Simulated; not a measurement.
The system is Fe3RhN.

```xyz
5
Lattice="3.8394 0.0000 0.0000 0.0000 3.8394 0.0000 0.0000 0.0000 3.8394" Properties=species:S:1:pos:R:3 pbc="T T T"
Rh    0.0000    0.0000    0.0000
Fe    1.9197    0.0000    1.9197
Fe    1.9197    1.9197    0.0000
Fe    0.0000    1.9197    1.9197
N     1.9197    1.9197    1.9197
```

The cell comes from a database or a generator and needn't be the stable form of this composition.

| Quantity | Value |
| --- | --- |
| Program | unnamed code |
| Task | relaxation of cell and atoms |
| Functional | r2SCAN |
| Potentials or basis | built-in PAW |
| Cutoff | 500 eV (not typed: the program's choice for these potentials) |
| k mesh | 7 × 7 × 7 |
| Occupations | fermi-dirac, width 0.05 eV |
| Spin | collinear spin, ferromagnetic start |
| Starting moments | [0.6, 3.0, 3.0, 3.0, 0.0] μB |
| Hubbard terms | Fe d U = 1 eV, Rh d U = 1 eV |

At the start: volume 11.32 Å³/atom.

Problem. Where does the relaxation end?

Solution. It ends after 11 steps and the volume is 11.58 Å³/atom (+2.3 %); space group R-3m (No. 166, to 0.05 Å); moment 9.90 μB per cell.

The path:
| step | energy change (eV) | largest force (eV/Å) | volume (Å³) |
| --- | --- | --- | --- |
| 1 | 0.0000 | 0.0000 | 56.60 |
| 2 | -0.0057 | 0.0000 | 57.12 |
| 3 | -0.0063 | 0.0000 | 57.39 |
| 4 | -0.0073 | 0.0000 | 57.39 |
| 5 | -0.0265 | 0.0000 | 57.39 |
| 6 | -0.1003 | 0.0000 | 57.59 |
| 7 | -0.1236 | 0.0000 | 57.77 |
| 8 | -0.1243 | 0.0000 | 57.93 |
| 9 | -0.1244 | 0.0000 | 57.89 |
| 10 | -0.1258 | 0.0000 | 57.89 |
| 11 | -0.1258 | 0.0000 | 57.89 |

Final structure:
```cif
data_structure
_symmetry_space_group_name_H-M 'P 1'
_symmetry_Int_Tables_number 1
_cell_length_a 3.8732
_cell_length_b 3.8732
_cell_length_c 3.8732
_cell_angle_alpha 87.209
_cell_angle_beta 92.791
_cell_angle_gamma 87.209
_cell_volume 57.89
loop_
_atom_site_label
_atom_site_type_symbol
_atom_site_fract_x
_atom_site_fract_y
_atom_site_fract_z
_atom_site_occupancy
Rh1 Rh 0.00000 0.00000 0.00000 1
Fe1 Fe 0.50000 0.00000 0.50000 1
Fe2 Fe 0.50000 0.50000 0.00000 1
Fe3 Fe 0.00000 0.50000 0.50000 1
N1 N 0.50000 0.50000 0.50000 1
```

Caveat: the magnetic or orbital state may not be the lowest; the plane-wave basis is chosen anew once the cell has moved, so the energies of steps on either side of that aren't comparable; only a ferromagnetic start was run, and an antiferromagnetic order may lie lower in energy; the PAW data sets come from PBE, with cores solved anew for the run's functional, which leaves a small shift of forces and pressure.

Run time: the r2SCAN+U cell relaxation behind this (5 atoms in its input) took 11 min (wall time) on 2 threads of Arm Neoverse V1, with a peak memory of 1.7 GiB. Command: `dft run input.yaml --threads 2 --pin off --max-ram 5632MiB --backend cpu --events-out ev --progress --plain --runs-dir out`. The host was shared with other jobs. The program was a development build.
